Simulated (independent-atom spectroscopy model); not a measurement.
Microprobe k-ratios of YB₂C₂

Material: YB₂C₂, density 4.378 g/cm³ (from a DFT-relaxed cell). k-ratios are calculated against notional pure-element standards by Monte Carlo with 8000 tracks; absorption is included, secondary fluorescence is not, and H to Be give no line. Absorption of lines under 1 keV comes from tables that are poor there, so their k-ratios are uncertain by tens of per cent; lines near an edge of the matrix are ill-defined too.

Beam 15 keV at normal incidence, take-off angle 40°.

```tsv
line	mass share (%)	k-ratio	k / mass fraction	escaping fraction	mean depth (nm)
Y Lα	66.1	0.610	0.92	0.85	390
B Kα	16.1	0.0856	0.53	0.13	450
C Kα	17.9	0.0269	0.15	0.05	440
```

Run: 0.81 s of CPU time on 1 thread of Intel(R) Xeon(R) Processor @ 2.60GHz (shared host), peak memory 0.87 GiB. The time includes the standards where they had not yet been cached.
